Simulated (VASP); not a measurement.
Runs of VASP 6.6.1 on GaAs. The structure is hexagonal, space group P6_3mc (No. 186). The conventional cell has a = 3.994 Å, b = 3.994 Å, c = 6.586 Å, α = 90.00°, β = 90.00°, γ = 120.00°. Ga (site symmetry 3m) has 4 As at 2.45 to 2.46 Å as nearest neighbours. As (site symmetry 3m) has 4 Ga at 2.45 to 2.46 Å as nearest neighbours. Measurements of this composition are mostly on another form, of space group No. 216.

| task | level | potentials or basis | cell | cutoff (eV) | gap on the mesh (eV) | pressure (GPa) | relaxed volume (Å³/atom) |
| --- | --- | --- | --- | --- | --- | --- | --- |
| relaxation of cell and atoms | PBEsol | VASP PAW PBE potentials, release 64 (Ga, As) | relaxed | 580 | 0.41 | 0.0 | (a) |
| single point | PBEsol | VASP PAW PBE potentials, release 64 (Ga_d, As) | as given | 520 | 0.41 | -0.2 | - |
| relaxation of cell and atoms | LDA | VASP PAW LDA potentials, release 64 (Ga_d, As) | relaxed | 600 | 0.51 | 0.0 | 22.06 |
| relaxation of cell and atoms | PBEsol | VASP PAW PBE potentials, release 64 (Ga_d, As) | relaxed | 600 | 0.43 | 0.0 | 22.69 |
| relaxation of cell and atoms | RPBE | VASP PAW PBE potentials, release 64 (Ga_d, As) | relaxed | 600 | (b) | 0.0 | (c) |

Alike in all rows: no spin polarisation; k mesh 12 × 12 × 6; smearing gaussian 0.1 eV.

Question: Estimate the missing entries.

Answer: (a) 22.93; (b) 0.07; (c) 24.49.

Caveats: the PAW data sets were made with another functional, which shifts forces and pressure a little (some runs).

A k mesh can miss the band edges, and the runs leave out spin-orbit coupling on As, Ga.

The runs don't all hold the same shells in valence.

Runs at the PBE level aren't shown here.

Wall-clock times with 4 atoms in the input: PBEsol single point, 66 s; PBEsol cell relaxation (2 runs), 73 s to 2 min each; LDA cell relaxation, 3.7 min; RPBE cell relaxation, 5.2 min. They ran on one MPI rank of Intel Xeon 6975P-C (Granite Rapids). Launch command: `mpirun -np 1 vasp_std > vasp.out`. This isn't a like-for-like benchmark. The hosts were shared with other jobs.
